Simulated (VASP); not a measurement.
# MgSe (P6_3mc) in VASP: further runs, part 2 of 2

VASP 6.6.1. The steps go on from the part before.

## 4. Single point, PBEsol

File INCAR:

```
SYSTEM = MgSe
ALGO = Fast ; EDIFF = 1E-7
ENCUT = 520 ; GGA = PS
ISIF = 2 ; ISMEAR = 0
LASPH = .True. ; LCHARG = .True.
LELF = .True. ; LREAL = .False.
LVHAR = .True. ; LWAVE = .False.
NBANDS = 16 ; NELM = 80
PREC = Accurate ; SIGMA = 0.05
```

File KPOINTS:

```
k-points
0
Gamma
  6 6 4
  0 0 0
```

File POSCAR:

```
MgSe
1.0
    4.2200654990      0.0000000000      0.0000000000
   -2.1100327495      3.6546839278      0.0000000000
    0.0000000000      0.0000000000      6.7830314431
Mg Se
2 2
Direct
    0.6666666667      0.3333333333      0.4976091888
    0.3333333333      0.6666666667      0.9976091888
    0.6666666667      0.3333333333      0.8773908112
    0.3333333333      0.6666666667      0.3773908112
```

Potentials or basis: VASP PAW PBE potentials, release 64 (Mg, Se).

The run is started by

```sh
$ cat potpaw_PBE.64/Mg/POTCAR potpaw_PBE.64/Se/POTCAR > POTCAR
$ mpirun -np 1 vasp_std > vasp.out
```

OUTCAR:

```text
SYSTEM = MgSe
   EDIFF = 1E-7
   ENCUT = 520
   GGA = PS
   ISIF = 2
   ISMEAR = 0
   LASPH = .True.
   LREAL = .False.
   NELM = 80
   PREC = Accurate

 ion  position               nearest neighbor table
   1  0.667  0.333  0.498-   4 2.57   4 2.57   4 2.57   3 2.58
   2  0.333  0.667  0.998-   3 2.57   3 2.57   3 2.57   4 2.58
   3  0.667  0.333  0.877-   2 2.57   2 2.57   2 2.57   1 2.58
   4  0.333  0.667  0.377-   1 2.57   1 2.57   1 2.57   2 2.58

  LATTYP: Found a hexagonal cell.
 ALAT       =     4.2200654990
 C/A-ratio  =     1.6073284750

  Lattice vectors:

 A1 = (   4.2200654990,   0.0000000000,   0.0000000000)
 A2 = (  -2.1100327495,   3.6546839278,   0.0000000000)
 A3 = (   0.0000000000,   0.0000000000,   6.7830314431)

Analysis of symmetry for initial positions (statically):
=====================================================================
 Subroutine PRICEL returns:
 Original cell was already a primitive cell.

 Routine SETGRP: Setting up the symmetry group for a
 hexagonal supercell.

 Subroutine GETGRP returns: Found 12 space group operations
 (whereof  6 operations were pure point group operations)
 out of a pool of 24 trial point group operations.

The static configuration has the point symmetry C_3v.
 The point group associated with its full space group is C_6v.

Analysis of symmetry for dynamics (positions and initial velocities):
=====================================================================
 Subroutine PRICEL returns:
 Original cell was already a primitive cell.

 Routine SETGRP: Setting up the symmetry group for a
 hexagonal supercell.

 Subroutine GETGRP returns: Found 12 space group operations
 (whereof  6 operations were pure point group operations)
 out of a pool of 24 trial point group operations.

The dynamic configuration has the point symmetry C_3v.
 The point group associated with its full space group is C_6v.

 Subroutine INISYM returns: Found 12 space group operations
 (whereof  6 operations are pure point group operations),
 and found     1 'primitive' translations

----------------------------------------------------------------------------------------

                                     Primitive cell

  volume of cell :     104.6147

  direct lattice vectors                    reciprocal lattice vectors
     4.220065499  0.000000000  0.000000000     0.236963147  0.136810737  0.000000000
    -2.110032750  3.654683928  0.000000000     0.000000000  0.273621473  0.000000000
     0.000000000  0.000000000  6.783031443     0.000000000  0.000000000  0.147426709

  length of vectors
     4.220065499  4.220065499  6.783031443     0.273621473  0.273621473  0.147426709

  position of ions in fractional coordinates (direct lattice)
     0.666666667  0.333333333  0.497609189
     0.333333333  0.666666667  0.997609189
     0.666666667  0.333333333  0.877390811
     0.333333333  0.666666667  0.377390811

[... 25 lines left out ...]
  Shift w.r.t. Gamma in fractional coordinates (k-lattice)
     0.000000000  0.000000000  0.000000000

 Subroutine IBZKPT returns following result:
 ===========================================

 Found     21 irreducible k-points:

 Following reciprocal coordinates:
            Coordinates               Weight
  0.000000  0.000000  0.000000      1.000000
  0.166667  0.000000  0.000000      6.000000
  0.333333  0.000000  0.000000      6.000000
  0.500000 -0.000000  0.000000      3.000000
  0.166667  0.166667  0.000000      6.000000
  0.333333  0.166667  0.000000     12.000000
[... 13 lines left out ...]
  0.333333  0.166667  0.500000     12.000000
  0.333333  0.333333  0.500000      2.000000
   k-points           NKPTS =     21   k-points in BZ     NKDIM =     21   number of bands    NBANDS=     16
   number of dos      NEDOS =    301   number of ions     NIONS =      4
   total plane-waves  NPLWV =  51200
   dimension x,y,z NGX =    32 NGY =   32 NGZ =   50
   dimension x,y,z NGXF=    64 NGYF=   64 NGZF=  100
   ions per type =               2   2
   NGX,Y,Z   is equivalent  to a cutoff of  12.61, 12.61, 12.25 a.u.
   NGXF,Y,Z  is equivalent  to a cutoff of  25.21, 25.21, 24.51 a.u.
 SYSTEM =  MgSe
   PREC   = accura    normal or accurate (medium, high low for compatibility)
   ISTART =      0    job   : 0-new  1-cont  2-samecut
   ICHARG =      2    charge: 1-file 2-atom 10-const
   ISPIN  =      1    spin polarized calculation?
   LNONCOLLINEAR =      F non collinear calculations
   LSORBIT =      F    spin-orbit coupling
   LASPH  =      T    aspherical Exc in radial PAW
   ENCUT  =  520.0 eV  38.22 Ry    6.18 a.u.   7.85  7.85 12.61*2*pi/ulx,y,z
   NELM   =     80;   NELMIN=  2; NELMDL= -5     # of ELM steps
   EDIFF  = 0.1E-06   stopping-criterion for ELM
   LREAL  =      F    real-space projection
   EDIFFG = 0.1E-05   stopping-criterion for IOM
   NSW    =      0    number of steps for IOM
   IBRION =     -1    ionic relax: 0-MD 1-quasi-New 2-CG
   NFREE  =      0    steps in history (QN), initial steepest desc. (CG)
   ISIF   =      2    stress and relaxation
   ISYM   =      2    0-nonsym 1-usesym 2-fastsym
   POTIM  = 0.5000    time-step for ionic-motion
   TEBEG  =    0.0;   TEEND  =   0.0 temperature during run
   PSTRESS=    0.0 pullay stress
   NELECT =      16.0000    total number of electrons
   NUPDOWN=      -1.0000    fix difference up-down
   EMIN   =  10.00;   EMAX   =-10.00  energy-range for DOS
   EFERMI =   0.00;   METHOD = LEGACY
   ISMEAR =     0;   SIGMA  =   0.05  broadening in eV -4-tet -1-fermi 0-gaus
   EFERMI_NEDOS =   21; number of points for ismear=-14 and -15
   IALGO  =     68    algorithm
   IMIX   =      4    mixing-type and parameters
     AMIX     =   0.40;   BMIX     =  1.00
     AMIX_MAG =   1.60;   BMIX_MAG =  1.00
  volume/ion in A,a.u.               =      26.15       176.49
  Fermi-wavevector in a.u.,A,eV,Ry     =   0.875489  1.654434 10.428600  0.766480
  Thomas-Fermi vector in A             =   1.995167
   LORBIT       =      0    0 simple, 1 ext, 2 COOP (PROOUT), +10 PAW based schemes
   GGA     = PS    functional components
   LHFCALC =     F    Hartree Fock is set to
   AEXX    =    0.0000 exact exchange contribution
   IVDW    =     0    specifies the selected vdW correction
   LEPSILON=     F    determine dielectric tensor
   LRPA    =     F    only Hartree local field effects (RPA)
 non-spin polarized calculation
 RMM-DIIS sequential band-by-band and
 Gauss-broadening in eV      SIGMA  =   0.05
  energy-cutoff  :      520.00
  volume of cell :      104.61
 maximum number of plane-waves:      2838
 NGX is ok and might be reduce to    32
   NGX = 15   NGY = 15   NGZ = 25

 number of electron      15.9999999 magnetization

 Free energy of the ion-electron system (eV)
  ---------------------------------------------------
  ext. energy  EPLUGINS =         0.00000000
  ---------------------------------------------------
  free energy    TOTEN  =       -16.03388492 eV

  energy without entropy =      -16.03388492  energy(sigma->0) =      -16.03388492

 E-fermi :   0.9321     XC(G=0):  -8.3642

 val. band max:        0.6955400238   @ k =   0.0000   0.0000   0.0000
 cond. band min:       3.2173084248   @ k =   0.0000   0.0000   0.0000
 fundamental gap:      2.5217684010
 Fermi energy:         0.9320807096

 k-point     1 :       0.0000    0.0000    0.0000
  band No.  band energies     occupation
      1     -11.0376      2.00000
      2     -10.4395      2.00000
      3      -2.6312      2.00000
      4       0.1475      2.00000
      5       0.1475      2.00000
      6       0.6010      2.00000
[... 376 lines left out ...]
      3      -2.2290      2.00000
      4      -2.2290      2.00000
      5      -1.3447      2.00000
      6      -1.3447      2.00000
[... 8 lines left out ...]
     15       9.3504      0.00000
     16       9.3504      0.00000

------------------------ aborting loop because EDIFF is reached ----------------------------------------

  FORCE on cell =-STRESS in cart. coord.  units (eV):
  Direction    XX          YY          ZZ          XY          YZ          ZX
  --------------------------------------------------------------------------------------
  -------------------------------------------------------------------------------------
  Total        0.0108790      0.0108790      0.0074598      0.0000000      0.0000000     -0.0000000
  in kB        0.1666128      0.1666128      0.1142468      0.0000000      0.0000000     -0.0000000
  external PRESSURE =       0.1491575 kB  Pullay stress =       0.0000000 kB

 VOLUME and BASIS-vectors are now :
 -----------------------------------------------------------------------------
  energy-cutoff  :      520.00
  volume of cell :      104.61
      direct lattice vectors                 reciprocal lattice vectors
     4.220065499  0.000000000  0.000000000     0.236963147  0.136810737  0.000000000
    -2.110032750  3.654683928  0.000000000     0.000000000  0.273621473  0.000000000
     0.000000000  0.000000000  6.783031443     0.000000000  0.000000000  0.147426709

 POSITION                                       TOTAL-FORCE (eV/Angst)
 -----------------------------------------------------------------------------------
      2.11003      1.21823      3.37530         0.000000     -0.000000     -0.000636
     -0.00000      2.43646      6.76681        -0.000000      0.000000     -0.000636
      2.11003      1.21823      5.95137        -0.000000     -0.000000      0.000636
     -0.00000      2.43646      2.55985         0.000000      0.000000      0.000636
 -----------------------------------------------------------------------------------
    total drift:                               -0.000000      0.000000     -0.000349

  FREE ENERGIE OF THE ION-ELECTRON SYSTEM (eV)
  ---------------------------------------------------
  free  energy   TOTEN  =       -16.0338849211 eV

  energy  without entropy=      -16.0338849211  energy(sigma->0) =      -16.03388492
```

OSZICAR:

```text
N       E                     dE             d eps       ncg     rms          rms(c)
DAV:   1     0.601756176552E+02    0.60176E+02   -0.56588E+03   672   0.794E+02
DAV:   2    -0.108481915678E+02   -0.71024E+02   -0.64258E+02   952   0.126E+02
DAV:   3    -0.166902567629E+02   -0.58421E+01   -0.58187E+01   904   0.400E+01
DAV:   4    -0.167469896250E+02   -0.56733E-01   -0.56730E-01   760   0.485E+00
DAV:   5    -0.167475004769E+02   -0.51085E-03   -0.51084E-03   904   0.471E-01    0.414E+00
RMM:   6    -0.161104217711E+02    0.63708E+00   -0.74320E-01   675   0.324E+00    0.250E+00
RMM:   7    -0.160332341818E+02    0.77188E-01   -0.48563E-01   685   0.274E+00    0.127E+00
RMM:   8    -0.160366449460E+02   -0.34108E-02   -0.38450E-02   688   0.955E-01    0.396E-01
RMM:   9    -0.160336677664E+02    0.29772E-02   -0.71699E-03   780   0.387E-01    0.961E-02
RMM:  10    -0.160341218809E+02   -0.45411E-03   -0.18862E-03   809   0.208E-01    0.158E-01
RMM:  11    -0.160338882540E+02    0.23363E-03   -0.34299E-04   768   0.926E-02    0.249E-02
RMM:  12    -0.160338839666E+02    0.42873E-05   -0.67568E-05   822   0.429E-02    0.503E-03
RMM:  13    -0.160338849880E+02   -0.10214E-05   -0.94063E-06   822   0.162E-02    0.417E-03
RMM:  14    -0.160338849211E+02    0.66902E-07   -0.64034E-07   813   0.518E-03
   1 F= -.16033885E+02 E0= -.16033885E+02  d E =-.373476E-13
```

stdout:

```text
POSCAR found type information on POSCAR MgSe
 POSCAR found :  2 types and       4 ions
 scaLAPACK will be used
 -----------------------------------------------------------------------------
|                                                                             |
|                                                                             |
|     You enforced a specific xc type in the INCAR file but a different       |
|     I HOPE YOU KNOW WHAT YOU ARE DOING!                                     |
|                                                                             |
 -----------------------------------------------------------------------------

 LDA part: xc-table for (Slater+PW92), standard interpolation
 POSCAR, INCAR and KPOINTS ok, starting setup
 FFT: planning ... GRIDC
 FFT: planning ... GRID_SOFT
 FFT: planning ... GRID
 WAVECAR not read
 entering main loop
```

It took 30 s on 1 thread of Intel Xeon Platinum 8259CL at 2.50GHz (Skylake/Cascade Lake), shared host; peak memory 0.22 GiB.

Results:

```
Free energy            : -16.0339 eV
Pressure               : 0.0 GPa
Band gap on the k mesh : 2.52 eV, direct
```

Levels at points of the mesh, in eV from the valence-band top:
```
           k point  band 5  band 6  band 7  band 8  band 9  band 10  band 11  band 12
(0.00, 0.00, 0.00)   -0.55   -0.09   -0.09    0.00    2.52     3.80     6.70     6.70
(0.50, 0.00, 0.00)   -1.98   -1.27   -1.00   -0.46    4.03     4.55     5.06     6.77
(0.00, 0.00, 0.50)   -0.33   -0.33   -0.33   -0.33    4.06     4.06     6.89     6.89
(0.50, 0.00, 0.50)   -0.91   -0.91   -0.87   -0.87    3.92     3.92     5.50     5.50
```

Caveat: the PAW data sets were made with another functional, which shifts forces and pressure a little. PBEsol gaps usually lie below the measured ones, often by a third to a half.

## 5. Summary

```tsv
task	cell	cutoff (eV)	smearing	gap on the mesh (eV)	pressure (GPa)
single point	P6_3mc, 26.15 Å³/atom	520	gaussian 0.02 eV	2.52	0.0
relaxation of cell and atoms	relaxed	600	gaussian 0.02 eV	2.51	0.0
single point	P6_3mc, 26.15 Å³/atom	520	gaussian 0.05 eV	2.52	0.0
```

Alike in all rows: level PBEsol; potentials or basis VASP PAW PBE potentials, release 64 (Mg, Se); no spin polarisation; k mesh 6 × 6 × 4.

Caveats: the PAW data sets were made with another functional, which shifts forces and pressure a little.

Total energies depend on the potentials used, so only differences within one code and one set of settings carry meaning.
